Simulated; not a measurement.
Relaxation of LaRhGe3, step by step

Computed with an electronic-structure code (plane waves, PAW, 420 eV cutoff): PBEsol, scalar-relativistic, no spin polarisation, Γ-centred 10×10×10 mesh, 0.05 eV Gaussian smearing; PAW files: the program's generated set soft_2.

The chain of runs began from a structure of the Materials Project database, expanded in volume; all values here are this work's own. Such entries can be computed or ordered models and not known phases.

```yaml
crystal:
  lattice:
    - [-2.2264878884, 2.2264878884, 5.0743387419]
    - [2.2264878884, -2.2264878884, 5.0743387419]
    - [2.2264878884, 2.2264878884, -5.0743387419]
  atoms:
    - { symbol: Ge, position: [0.34192515, 0.84192515, 0.5] }
    - { symbol: Ge, position: [0.84192515, 0.34192515, 0.5] }
    - { symbol: Ge, position: [0.00037862, 0.00037862, 0.0] }
    - { symbol: La, position: [0.57868442, 0.57868442, 0.0] }
    - { symbol: Rh, position: [0.23887923, 0.23887923, 0.0] }
basis:
  ecutwfc: 420
  ecutrho_ratio: 4
kpoints:
  mp_grid: { grid: [10, 10, 10] }
hamiltonian:
  xc: pbesol
scf:
  occupations: { method: gaussian, width: 0.05 }
output:
  forces: true
  stress: true
  eigenvalues: true
relax:
  f_tol: 0.01
  max_steps: 60
  cell: { stress_tol: 0.04 }
```

Launched as:
```sh
dft run input.yaml --threads 4 --pin off --max-ram 7168MiB --backend cpu --events-out ev --progress --plain --runs-dir out
```

Positions (Å) and forces (eV/Å) at the first step:

```xyz
5
Lattice="-2.226 2.226 5.074 2.226 -2.226 5.074 2.226 2.226 -5.074" Properties=species:S:1:pos:R:3:forces:R:3 pbc="T T T"
Ge    2.226    0.000    3.470    0.000    0.000   -0.101
Ge    0.000    2.226    3.470    0.000    0.000   -0.101
Ge    0.000    0.000    0.004    0.000    0.000    0.113
La    0.000    0.000    5.873    0.000    0.000    0.008
Rh    0.000    0.000    2.424    0.000    0.000    0.080
```

Q: Where does the relaxation end?

A: After 4 further evaluations the energy is 9.2 meV/atom lower and the largest force component 0.005 eV/Å; space group I4mm.
```xyz
5
Lattice="-2.201 2.201 5.005 2.201 -2.201 5.005 2.201 2.201 -5.005" Properties=species:S:1:pos:R:3 pbc="T T T"
Ge    2.201    0.000    3.421
Ge    0.000    2.201    3.421
Ge    0.000    0.000   -0.002
La    0.000    0.000    5.805
Rh    0.000    0.000    2.388
```

The course:

```
step  E − E(end) (meV/atom)  largest force component (eV/Å)  P (GPa)  a (Å)  b (Å)  c (Å)  accepted
   1                   9.22                           0.113    -3.88  5.972  5.972  5.972       yes
   2                   1.73                           0.047     1.88  5.868  5.868  5.868       yes
   3                  -0.14                           0.015    -0.14  5.897  5.897  5.897       yes
   4                  -0.15                           0.005    -0.01  5.894  5.894  5.894       yes
   5                   0.00                           0.005    -0.01  5.894  5.894  5.894       yes
```

Late in the path the plane-wave basis is renewed for the changed cell, which shifts energy and pressure at the same geometry (Pulay error), so rows before the renewal hold an offset.

Step 4 in full:

```xyz
5
Lattice="-2.201 2.201 5.005 2.201 -2.201 5.005 2.201 2.201 -5.005" Properties=species:S:1:pos:R:3:forces:R:3 pbc="T T T"
Ge    2.201    0.000    3.421    0.000    0.000   -0.005
Ge    0.000    2.201    3.421    0.000    0.000   -0.005
Ge    0.000    0.000   -0.002    0.000    0.000    0.005
La    0.000    0.000    5.805    0.000    0.000    0.003
Rh    0.000    0.000    2.388    0.000    0.000    0.001
```

Run time: 3.4 min on 4 threads of Intel(R) Xeon(R) Processor @ 2.50GHz (Skylake/Cascade Lake) (shared host), peak memory 0.75 GiB.

Spin–orbit coupling, which matters for such heavy elements, is left out.
